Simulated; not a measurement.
# WN2: Wannier functions and tight-binding models, part 2 of 3

Aim: build maximally localised Wannier functions for WN2 from several sets of trial orbitals, and check spreads and centres, and how well the models interpolate the bands. The runs, in order: PBE, anion s p, 4×4×4; PBE, metal d and anion p, disentangled, 6×6×6; HSE06, anion s p, 6×6×6; HSE06, metal d, 6×6×6 (level, trial orbitals, Wannier mesh).

Plane waves, PAW; no spin polarisation; no spin-orbit coupling unless a run is so named. The steps go on from the part before.

## Step 3: PBE, metal d and anion p, disentangled, 6×6×6

input.yaml reads:

```yaml
crystal:
  lattice:
    - [1.5021475338, 0.867265283, 4.7386986538]
    - [-1.5021475338, 0.867265283, 4.7386986538]
    - [0.0, -1.734530566, 4.7386986537]
  atoms:
    - { symbol: W, position: [0.0, 0.0, 0.0] }
    - { symbol: "N", position: [0.2610900825, 0.2610900825, 0.2610900825] }
    - { symbol: "N", position: [0.7389099175, 0.7389099175, 0.7389099175] }
kpoints:
  mp_grid: { grid: [8, 8, 8] }
  band_path:
    path:
      - [[0.0, 0.0, 0.0], [0.5, 0.5, 0.5], [0.8110030372713, 0.1889969627287, 0.5]]
      - [[0.5, -0.1889969627287, 0.1889969627287], [0.5, -1.683479163749e-16, -2.686820136547e-16], [0.0, 0.0, 0.0], [0.3444984813643, -0.3444984813643, -5.943620984148e-18]]
      - [[0.6555015186357, -7.056476598702e-17, 0.3444984813643], [0.5, 3.901351142289e-17, 0.5], [0.0, 0.0, 0.0]]
    npoints: 10
hamiltonian:
  xc: pbe
scf:
  occupations: { method: fermi_dirac, width: 0.02 }
  n_extra_bands: 11
output:
  forces: false
  stress: false
  eigenvalues: true
  wannier:
    kmesh: [6, 6, 6]
    projections: [{ species: W, l: d, shell: 5 }, { species: "N", l: p, shell: 2 }]
    minimise: true
    write_hr: true
    conv_tol: 1.0e-08
    max_iter: 3000
    disentanglement: { window: [1.47, 20.55], frozen_window: [5.47, 12.55] }
```

On the command line:

```bash
dft run input.yaml --threads 4 --pin off --max-ram 3686MiB --backend cpu --events-out ev --progress --plain --runs-dir out
```

The log of the run:

```text
Warning: RAYON_NUM_THREADS=4 ignored (pool sized by the plan → 4); use --threads N
basis.fft_grid_basis auto: the FFT boxes are laid along the combinations [[1, 0, -1], [0, 1, -1], [0, 0, 1]] of the cell's own vectors, 3.004, 3.004 and 5.046 Å long. The dense box has 24×24×36 points. Along the cell's own vectors, as sized, it would have 36×36×36, 2.25 times as many. Of the 12 symmetry operations that the crystal satisfies within crystal.symmetry.tolerance (time reversal apart; of a slab, those that keep its plane) the dense box along the cell's own vectors carries 12, and the one as laid loses 8 of those. basis.fft_grid_basis: typed keeps the cell's own vectors: state it where this run's energies or levels are differenced outside the engine with another run's, or held beside a run that keeps those vectors.
scf.n_extra_bands = 11 over 12 filled bands (N_el = 24.0): the run solves 23 bands
Engine: dft, aarch64-unknown-linux-gnu
Pseudopotentials: kind: paw
Pseudopotential: W, paw, valence charge 14, recommended cutoff 420 eV (normal), W.paw
Pseudopotential: N, paw, valence charge 5, recommended cutoff 420 eV (normal), N.paw
Functional definition: PBE
  parameter kappa = 0.804
  parameter beta = 0.06672455060314922
  exchange = pbe_x(kappa = kappa, mu = beta*pi^2/3)
  correlation = pbe_c(beta = beta)
Crystal: 3 atoms, lattice volume = 37.040 Å³
Basis set: ecut = 420 eV, 693 PW (Γ), FFT grids on a1−a3, a2−a3, a3
Bands: 23, of which v1, the nominal top of the filled ones, is band 12 counted from 1 (11 counted from 0)
Symmetry: 12 space group operations
Space group: R-3m (ITA 166), of the structure as read, at distance tolerance 3.3e-5 Å
k-points: 65 of 512
Non-local potential: W, projectors of the file, l = 0: 3, l = 1: 2, l = 2: 2, l = 3: 1
Non-local potential: N, projectors of the file, l = 0: 2, l = 1: 2, l = 2: 1
PAW form: soft (Blöchl's): semilocal exchange-correlation on the pseudo side does not see the compensation charge
PAW one-centre angular grid: W, 590 points (default); XC on 64 Gauss nodes
PAW one-centre angular grid: N, 110 points (default); XC on 64 Gauss nodes
Initial density: superposition of atomic densities (neutral atoms: chi_scale 0, normalization atom), corrected by the library's trained network
Initial wavefunctions: pseudopotential atomic-orbital guess
Functional: x = pbe(κ = 0.804, μ = 0.2195149727645171), c = pbe(β = 0.06672455060314922)
SCF iter   1: F=—  HF=-11152.381972 eV  |F-HF|=—  |Δ(HF+E_count)|=         —  Δρ=1.09e-2  dr2=5.42e-2  ethr=1.77e-3  ⟨swp⟩=6.1  Hψ=7638  notcnv=0  defer=90
preconditioner: auto → none  [insulator: Δε(μ)=0.213 eV  Ē_g=16.237 eV  σ=0.020 eV  W_gap=0.99  n_scr=8 (ndim 8)  ℏωp=24.4 eV  f_vac=0.065  D(μ)=0.01/eV (n_scr^D=0)  ε∞_Penn≈3.3]
SCF iter   2: F=—  HF=-11152.387116 eV  |F-HF|=—  |Δ(HF+E_count)|=   5.14e-3  Δρ=1.51e-2  dr2=1.19e-1  ethr=2.26e-4  ⟨swp⟩=2.4  Hψ=2640  notcnv=0  defer=330
preconditioner: auto → LDOS  [insulator: Δε(μ)=0.075 eV  Ē_g=16.203 eV  σ=0.020 eV  W_gap=0.51  n_scr=8 (ndim 8)  ℏωp=24.4 eV  f_vac=0.062  D(μ)=1.27/eV (n_scr^D=8)  ε∞_Penn≈3.3  β→1.0]
SCF iter   3: F=—  HF=-11152.370802 eV  |F-HF|=—  |Δ(HF+E_count)|=   1.63e-2  Δρ=2.21e-3  dr2=6.42e-4  ethr=2.26e-4  ⟨swp⟩=2.3  Hψ=1795  notcnv=0  defer=330
SCF iter   4: F=—  HF=-11152.370931 eV  |F-HF|=—  |Δ(HF+E_count)|=   1.29e-4  Δρ=6.08e-4  dr2=1.27e-4  ethr=2.67e-6  ⟨swp⟩=2.0  Hψ=1950  notcnv=0  defer=330
SCF iter   5: F=—  HF=-11152.370929 eV  |F-HF|=—  |Δ(HF+E_count)|=   2.17e-6  Δρ=1.97e-4  dr2=1.25e-5  ethr=5.28e-7  ⟨swp⟩=2.1  Hψ=1525  notcnv=0  defer=330
SCF iter   6: F=—  HF=-11152.370928 eV  |F-HF|=—  |Δ(HF+E_count)|=   7.45e-7  Δρ=2.76e-5  dr2=2.80e-7  ethr=5.20e-8  ⟨swp⟩=2.5  Hψ=1666  notcnv=0  defer=330
SCF iter   7: F=-11152.370928 eV  HF=-11152.370928 eV  |F-HF|=6.75e-8  |Δ(HF+E_count)|=   3.84e-8  Δρ=1.33e-5  dr2=8.05e-8  ethr=4.17e-10  ⟨swp⟩=8.6  Hψ=6271  notcnv=0
SCF 1 converged in 7 iterations: F = -11152.370928 eV  dr2 = 8.05e-8
NSCF: frozen V_eff on 73 k-points
NSCF: frozen V_eff on 35 k-points
WARN: eigensolver did not converge in 3 slots of this pass, the one above among them; of largest residual over every band (k=31): 1 band(s) unlocked (lowest unlocked band 22, counted from 0; max residual 2.33e-5 eV among the unlocked bands, 2.33e-5 eV over every band); of lowest unlocked band (k=19): band 22
the Wannier pass solved 35 of the 216 points of its mesh, and has the states at the others by symmetry: states obtained by the crystal's operations at points that were solved too leave a residual of 3.78e-13 eV (read by the count's bands and the next), within 8.33e-6 eV
SCF converged after 7 iterations
Free energy (F): -11152.370928 eV
Harris-Foulkes:  -11152.370928 eV  (|F-HF|=6.75e-8)
Internal energy: -11152.370445 eV  (E = F + TS)
E sigma→0 (E₀):  -11152.370687 eV
Entropy (-TS):   -0.000483 eV (-0.161 meV/atom)
Fermi energy:    11.501509 eV
--- Per-component energies (eV) ---
  E_band       = -214.426749
  E_kinetic    = 708.555714
  E_local      = -1758.353830  (includes V_loc(G=0)·N_el)
  E_nonlocal   = 89.846007
  E_hartree    = 648.329155
  E_xc         = -386.001877
  E_vxc        = -389.862751  (∫ρ·V_xc dr)
  E_paw        = -8815.470900  (= ΣΔE_a)
  E_vpaw       = -161.274417  (= ΣTr[D̂ρ^β])
  E_aug_tail   = 0.000104  (compensation charges beyond the density's cutoff)
  E_ewald      = -1639.274818
  E_smearing   = -0.000483  (= −TS)
  E_closure    = -0.000000  (closes the sum)
  Σ components = -11152.370928   (vs F -11152.370928, Δ=0.00e0)
--- Band table (eV; the first three rows and the last of 65) ---
  k-point 0: bands = ["-63.8114", "-28.0102", "-27.8133", "-27.8133", "-5.1576", "-1.3000", "4.9879", "5.3221", "5.3221", "11.0538", "11.1360", "11.1360", "11.5462", "11.5462", "14.8646", "19.0353", "19.5126", "19.5126", "20.7684", "26.0701", "28.3641", "28.9884", "28.9884"]
  k-point 1: bands = ["-63.8055", "-27.9932", "-27.9158", "-27.8356", "-4.7866", "-1.6346", "5.2430", "5.5711", "5.6002", "9.4473", "10.0212", "11.2028", "12.5279", "12.7856", "14.9135", "18.5606", "19.3543", "19.8195", "22.0941", "25.9550", "27.6814", "28.5340", "29.6941"]
  k-point 2: bands = ["-63.7913", "-28.1571", "-27.9511", "-27.8889", "-3.9113", "-2.2240", "5.4190", "6.1906", "6.6071", "7.6040", "9.3126", "11.1033", "12.9413", "13.7853", "14.9664", "17.9733", "19.2021", "21.5039", "23.7913", "25.7980", "26.0781", "28.5270", "31.3715"]
  k-point 64: bands = ["-63.8114", "-28.0115", "-27.8133", "-27.8133", "-4.9939", "-1.7051", "5.3454", "5.3454", "6.2083", "9.2710", "11.0490", "11.0490", "11.5687", "11.5687", "14.9112", "19.5440", "19.5440", "20.9908", "21.1988", "22.5956", "29.4392", "29.4392", "33.4381"]
Wannier search: line search 1 of at most 3000: gauge-dependent spread (as the search counts it) 0.7219510 Å², largest recent change 3.9e-1 Å² and fall left 2.4e-4 Å² against conv_tol 1.0e-8 Å², 0 stops escaped
WARN: <dir> 408 periodic images of 408 elements of H(R) lie 4.88e-4 to 1.95e-3 Å beyond their element's nearest image, near the 9.77e-4 Å window within which an element is shared among its images; whether they share it moves the interpolated H(k) by 1.7e-2 eV (Frobenius norm, root mean square over the Brillouin zone); at the model's own mesh points H(k) does not change
```

Run time: 3.4 s. Hardware: 4 threads of Arm Neoverse V1, shared host; peak memory 0.33 GiB.

The eigensolver's warning concerns residuals under 0.0001 eV, too small to move the results.

The windows are typed on the program's own energy scale, on which the last band filled by count tops at 11.47 eV.

The head of wannier.spreads.toml:

```toml
omega_i_ang2 = 12.790685201536249
omega_d_ang2 = 0.004199957271878416
omega_od_ang2 = 0.7022136479826444
omega_total_ang2 = 13.497098806790772
least_projectability = 0.2617825110577203
b_vectors_match_mmn = true
n_iter = 59
converged = true
rejected_fitted_steps = 0
dis_converged = true
dis_n_iter = 38
dis_n_moved = 0
dis_level_miss = 0.0008483844783217659
```

The functions (centres in Å, on-site energies from the top of the filled bands):

```tsv
n	x	y	z	spread (Å²)	on-site (eV)	nearest atoms	distance (Å)
1	0.000	0.000	0.000	1.189	0.260	W1	0.00
2	0.000	0.000	0.000	1.787	4.026	W1	0.00
3	0.000	0.000	0.000	1.787	4.019	W1	0.00
4	0.000	0.000	0.000	1.185	0.260	W1	0.00
5	0.000	0.000	0.000	1.188	0.262	W1	0.00
6	0.007	-0.001	3.595	0.970	-1.311	N2	0.12
7	-0.007	-0.003	3.759	1.105	-1.694	N2	0.05
8	0.000	0.004	3.759	1.106	-1.695	N2	0.05
9	0.003	0.006	10.621	0.970	-1.311	N3	0.12
10	-0.003	0.002	10.457	1.105	-1.696	N3	0.05
11	0.000	-0.008	10.457	1.105	-1.693	N3	0.05
```

The largest hoppings ⟨m, 0|H|n, R⟩, one of each Hermitian pair (signs follow the phases of the functions):

```tsv
m	n	R	distance (Å)	t (eV)
11	3	1 1 0	2.00	2.771
8	3	0 0 1	2.00	-2.612
7	2	1 0 0	2.00	-2.601
10	2	1 0 1	1.99	2.089
10	2	0 1 1	1.99	2.075
8	2	0 1 0	1.99	1.614
10	3	1 0 1	1.99	-1.566
11	2	0 1 1	1.99	1.486
7	2	0 1 0	1.99	-1.456
8	3	0 1 0	1.99	-1.408
7	4	0 0 1	1.99	1.245
11	5	1 0 1	1.99	1.189
8	4	1 0 0	1.99	-1.186
9	2	0 1 1	2.08	1.179
```

Interpolated bands at the corners of the path, eV from the top of the filled bands (the lowest 3 left out):

```tsv
point	e4	e5	e6	e7	e8	e9	e10	e11
Γ	-0.41	-0.33	-0.33	0.08	0.08	3.40	8.05	8.05
T	-2.20	-0.42	-0.42	0.10	0.10	3.44	8.08	8.08
H_2	-2.87	-2.46	-1.31	0.63	3.05	3.11	7.60	7.76
H_0	-2.87	-2.46	-1.31	0.63	3.05	3.11	7.60	7.75
L	-3.22	-1.42	-1.34	1.35	2.23	2.63	8.15	8.40
Γ	-0.41	-0.33	-0.33	0.08	0.08	3.40	8.05	8.05
S_0	-2.77	-2.52	-1.38	0.61	3.10	3.15	7.49	7.80
S_2	-2.77	-2.52	-1.39	0.61	3.10	3.15	7.50	7.80
F	-3.09	-1.60	-0.96	0.74	2.23	2.65	8.36	8.60
Γ	-0.41	-0.33	-0.33	0.08	0.08	3.40	8.05	8.05
```

Along the path each interpolated band stays within 0.03, 0.04, 0.03, 0.05, 0.06, 0.04, 0.01, 0.01, 0.02, 0.16, 0.13 eV of the nearest computed level, from the lowest band up; bands outside the frozen window needn't match, and between the mesh's points a coarse mesh lets the others stray too.

The least projectability is 0.26: some state is hardly reached by the trial orbitals.

## Step 4: HSE06, anion s p, 6×6×6

input.yaml reads:

```yaml
crystal:
  lattice:
    - [1.5021475338, 0.867265283, 4.7386986538]
    - [-1.5021475338, 0.867265283, 4.7386986538]
    - [0.0, -1.734530566, 4.7386986537]
  atoms:
    - { symbol: W, position: [0.0, 0.0, 0.0] }
    - { symbol: "N", position: [0.2610900825, 0.2610900825, 0.2610900825] }
    - { symbol: "N", position: [0.7389099175, 0.7389099175, 0.7389099175] }
kpoints:
  mp_grid: { grid: [6, 6, 6] }
  band_path:
    path:
      - [0.0, 0.0, 0.0]
      - [0.5, 0.5, 0.5]
      - [0.8110030373, 0.1889969627, 0.5]
      - [0.5, -0.1889969627, 0.1889969627]
      - [0.5, 0.0, 0.0]
      - [0.3444984814, -0.3444984814, 0.0]
      - [0.6555015186, 0.0, 0.3444984814]
      - [0.5, 0.0, 0.5]
      - [-0.114583, 0.0, 0.114583]
    npoints: 1
hamiltonian:
  xc: hse06
scf:
  occupations: { method: fermi_dirac, width: 0.02 }
  n_extra_bands: 6
output:
  forces: false
  stress: false
  eigenvalues: true
  wannier:
    kmesh: [6, 6, 6]
    projections: [{ species: "N", l: s, shell: 2 }, { species: "N", l: p, shell: 2 }]
    minimise: true
    write_hr: true
    conv_tol: 1.0e-08
    max_iter: 3000
```

On the command line:

```bash
dft run input.yaml --threads 4 --pin off --max-ram 3686MiB --backend cpu --events-out ev --progress --plain --runs-dir out
```

The log of the run, shortened:

```text
Warning: RAYON_NUM_THREADS=4 ignored (pool sized by the plan → 4); use --threads N
[...]
scf.n_extra_bands = 6 over 12 filled bands (N_el = 24.0): the run solves 18 bands
[...]
[... 3 set-up lines as earlier in the session ...]
Functional definition: HSE06
[...]
Crystal: 3 atoms, lattice volume = 37.040 Å³
[...]
E sigma→0 (E₀):  -11152.654048 eV
Fermi energy:    11.178557 eV
[...]
--- Band table (eV; the first three rows and the last of 32) ---
  k-point 0: bands = ["-68.3306", "-31.0991", "-30.8384", "-30.8384", "-7.5257", "-3.3915", "3.7123", "4.0363", "4.0363", "10.4982", "10.5836", "10.5836", "11.6138", "11.6138", "15.4445", "19.6889", "20.2376", "20.2376"]
[...]
Wannier search: line search 1 of at most 3000: gauge-dependent spread (as the search counts it) 2.7462950 Å², largest recent change 4.7e-1 Å² and fall left 1.4e-2 Å² against conv_tol 1.0e-8 Å², 0 stops escaped
```

Wall time 2 min (4 threads of Arm Neoverse V1, shared host); peak memory 1.4 GiB.

wannier.win names the bands that the functions span: 5-12 (counted from 1; 12 are filled).

The head of wannier.spreads.toml:

```toml
omega_i_ang2 = 9.451250465507513
omega_d_ang2 = 0.038354168862100545
omega_od_ang2 = 1.690979083765283
omega_total_ang2 = 11.180583718134898
least_projectability = 0.5695500324556902
b_vectors_match_mmn = true
n_iter = 34
converged = true
rejected_fitted_steps = 0
```

The functions (centres in Å, on-site energies from the top of the filled bands):

```tsv
n	x	y	z	spread (Å²)	on-site (eV)	nearest atoms	distance (Å)
1	-0.399	0.230	3.837	1.309	-7.431	N2	0.48
2	0.399	-0.230	10.379	1.309	-7.431	N3	0.48
3	0.000	0.000	4.251	1.663	-6.289	N2	0.54
4	0.399	0.230	3.837	1.309	-7.431	N2	0.48
5	0.000	-0.461	3.837	1.309	-7.431	N2	0.48
6	0.000	0.000	9.965	1.663	-6.289	N3	0.54
7	-0.399	-0.230	10.379	1.309	-7.431	N3	0.48
8	0.000	0.461	10.379	1.309	-7.431	N3	0.48
```

(Continued in part 3 of 3.)
